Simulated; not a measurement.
**ZrS2: a sublattice displacement scan**

This session takes ZrS2 and sets out to measure how stiffly every Zr atom is held.

Method: DFT PBEsol+D3(BJ), scalar-relativistic, plane waves, PAW.

## Step 1: The system as given

It takes space group P-3m1 (No. 164, trigonal). The conventional cell has a = 3.630 Å, b = 3.630 Å, c = 5.850 Å, α = 90.00°, β = 90.00°, γ = 120.00°. Around Zr (site symmetry -3m) lie 6 S at 2.55 Å. Around S (site symmetry 3m) lie 3 Zr at 2.55 Å.

Structure file:

```cif
data_structure
_symmetry_space_group_name_H-M 'P-3m1'
_symmetry_Int_Tables_number 164
_cell_length_a 3.6300
_cell_length_b 3.6300
_cell_length_c 5.8500
_cell_angle_alpha 90.000
_cell_angle_beta 90.000
_cell_angle_gamma 120.000
_cell_volume 66.76
loop_
_atom_site_label
_atom_site_type_symbol
_atom_site_symmetry_multiplicity
_atom_site_Wyckoff_symbol
_atom_site_fract_x
_atom_site_fract_y
_atom_site_fract_z
_atom_site_occupancy
Zr1 Zr 1 a 0.00000 0.00000 0.00000 1
S1 S 2 d 0.33333 0.66667 0.24920 1
```

The cell is taken as given, not relaxed at this level.

## Step 2: Zero of energy

Reference values: F = -5904.1243 eV; pressure -2.80 GPa; largest force 0.061 eV/Å; gap on the mesh 0.72 eV. It was computed beforehand with the settings of the runs below.

## Step 3: The scan: a sublattice displacement scan

Every Zr atom is moved by x along the Cartesian unit vector (0.000, 1.000, 0.000); the cell and all other atoms stay fixed. Forces below are components along that vector, summed over the moved atoms.

## Step 4: x = -0.200 Å

Contents of input.yaml:

```yaml
crystal:
  lattice:
    - [3.6299990406, 0.0, 0.0]
    - [-1.8149995203, 3.1436713848, 0.0]
    - [0.0, 0.0, 5.85]
  atoms:
    - { symbol: Zr, position: [-0.0318099406, -0.0636198812, 0.0] }
    - { symbol: S, position: [0.3333333333, 0.6666666667, 0.2492] }
    - { symbol: S, position: [0.6666666667, 0.3333333333, 0.7508] }
basis:
  ecutwfc: 420
kpoints:
  mp_grid: { grid: [12, 12, 6] }
hamiltonian:
  xc: pbesol
  dispersion: d3bj
scf:
  occupations: { method: gaussian, width: 0.05 }
output:
  forces: true
  stress: true
  eigenvalues: true
```

Started as:

```console
$ dft run input.yaml --threads 1 --pin off --max-ram 2560MiB --backend cpu --events-out ev --progress --plain --runs-dir out
```

## Step 5: x = 0.150 Å

Edit input.yaml of step 4 so:

```diff
@@ -6,3 +6,3 @@
   atoms:
-    - { symbol: Zr, position: [-0.0318099406, -0.0636198812, 0.0] }
+    - { symbol: Zr, position: [0.0238574554, 0.0477149109, 0.0] }
     - { symbol: S, position: [0.3333333333, 0.6666666667, 0.2492] }
```

## Step 6: At x = -0.100 Å

Edit input.yaml of step 5 so:

```diff
@@ -6,3 +6,3 @@
   atoms:
-    - { symbol: Zr, position: [0.0238574554, 0.0477149109, 0.0] }
+    - { symbol: Zr, position: [-0.0159049703, -0.0318099406, 0.0] }
     - { symbol: S, position: [0.3333333333, 0.6666666667, 0.2492] }
```

## Step 7: At x = 0.050 Å

Edit input.yaml of step 6 so:

```diff
@@ -6,3 +6,3 @@
   atoms:
-    - { symbol: Zr, position: [-0.0159049703, -0.0318099406, 0.0] }
+    - { symbol: Zr, position: [0.0079524851, 0.0159049703, 0.0] }
     - { symbol: S, position: [0.3333333333, 0.6666666667, 0.2492] }
```

## Step 8: At x = 0.175 Å

Edit input.yaml of step 7 so:

```diff
@@ -6,3 +6,3 @@
   atoms:
-    - { symbol: Zr, position: [0.0079524851, 0.0159049703, 0.0] }
+    - { symbol: Zr, position: [0.027833698, 0.055667396, 0.0] }
     - { symbol: S, position: [0.3333333333, 0.6666666667, 0.2492] }
@@ -22 +22,5 @@
   eigenvalues: true
+  write_density: true
+  write_potential: true
+  elf: true
+  volumetric_format: npy
```

## Step 9: x = 0.125 Å

Edit input.yaml of step 8 so:

```diff
@@ -6,3 +6,3 @@
   atoms:
-    - { symbol: Zr, position: [0.027833698, 0.055667396, 0.0] }
+    - { symbol: Zr, position: [0.0198812129, 0.0397624257, 0.0] }
     - { symbol: S, position: [0.3333333333, 0.6666666667, 0.2492] }
@@ -22,5 +22 @@
   eigenvalues: true
-  write_density: true
-  write_potential: true
-  elf: true
-  volumetric_format: npy
```

## Step 10: At x = 0.075 Å

Edit input.yaml of step 9 so:

```diff
@@ -6,3 +6,3 @@
   atoms:
-    - { symbol: Zr, position: [0.0198812129, 0.0397624257, 0.0] }
+    - { symbol: Zr, position: [0.0119287277, 0.0238574554, 0.0] }
     - { symbol: S, position: [0.3333333333, 0.6666666667, 0.2492] }
@@ -22 +22,5 @@
   eigenvalues: true
+  write_density: true
+  write_potential: true
+  elf: true
+  volumetric_format: npy
```

## Step 11: At x = 0.025 Å

Edit input.yaml of step 10 so:

```diff
@@ -6,3 +6,3 @@
   atoms:
-    - { symbol: Zr, position: [0.0119287277, 0.0238574554, 0.0] }
+    - { symbol: Zr, position: [0.0039762426, 0.0079524851, 0.0] }
     - { symbol: S, position: [0.3333333333, 0.6666666667, 0.2492] }
@@ -22,5 +22 @@
   eigenvalues: true
-  write_density: true
-  write_potential: true
-  elf: true
-  volumetric_format: npy
```

(Steps that only read results are left out.)

What does the calculation give?

The runs gave:

| quantity | value |
| --- | --- |
| force constant along x, from the points at -0.100, 0 and 0.025 Å | 3.45 eV/Å² |

The restoring force grows by 3.45 eV/Å per Å near the site. No sampled point lies below the undisturbed cell. The gap on the mesh stays between 0.72 and 0.97 eV.

Cost: 9 of the runs behind this (PBEsol+D3(BJ) single point; inputs of 3 atoms) needed 5.9 to 11 s of wall time each (median 8.3 s), on one thread of AMD EPYC 9R45 (Zen 5) or Arm Neoverse V2. The hosts were shared with other jobs. The program was a development build.
